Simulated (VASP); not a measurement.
The system is LaSe.

```
La Se
1.0
     0.00000    3.03000    3.03000
     3.03000    0.00000    3.03000
     3.03000    3.03000    0.00000
La Se
1 1
Direct
  0.00000 0.00000 0.00000
  0.50000 0.50000 0.50000
```

- Program: VASP 6.6.1
- Task: relaxation of cell and atoms
- Functional: PBEsol
- Potentials or basis: VASP PAW PBE potentials, release 64 (La, Se)
- Cutoff: 600 eV
- k mesh: 10 × 10 × 10
- Occupations: methfessel-paxton, width 0.1 eV
- Spin: no spin polarisation

At the start: pressure -1.5 GPa; volume 27.82 Å³/atom.

Q: Where does the relaxation end?

A: Over 3 steps the energy falls by 2.7 meV/atom and the volume is 27.26 Å³/atom (-2.0 %); space group Fm-3m (No. 225, to 0.05 Å).

Step by step:
```tsv
step	energy change (eV)	largest force (eV/Å)	pressure (GPa)	volume (Å³)
1	0.0000	0.0000	-1.50	55.64
2	-0.0012	0.0000	1.43	53.57
3	-0.0053	0.0000	-0.01	54.52
```

Final structure:
```cif
data_structure
_symmetry_space_group_name_H-M 'P 1'
_symmetry_Int_Tables_number 1
_cell_length_a 4.2562
_cell_length_b 4.2562
_cell_length_c 4.2562
_cell_angle_alpha 60.000
_cell_angle_beta 60.000
_cell_angle_gamma 60.000
_cell_volume 54.52
loop_
_atom_site_label
_atom_site_type_symbol
_atom_site_fract_x
_atom_site_fract_y
_atom_site_fract_z
_atom_site_occupancy
La1 La 0.00000 0.00000 0.00000 1
Se1 Se 0.50000 0.50000 0.50000 1
```

Caveat: the PAW data sets were made with another functional, which shifts forces and pressure a little.

Cost: the PBEsol cell relaxation behind this (2 atoms in its input) took 85 s of wall time on one MPI rank of Intel Xeon Platinum 8488C (Sapphire Rapids). Command: `mpirun -np 1 vasp_std > vasp.out`. The host was shared with other jobs.
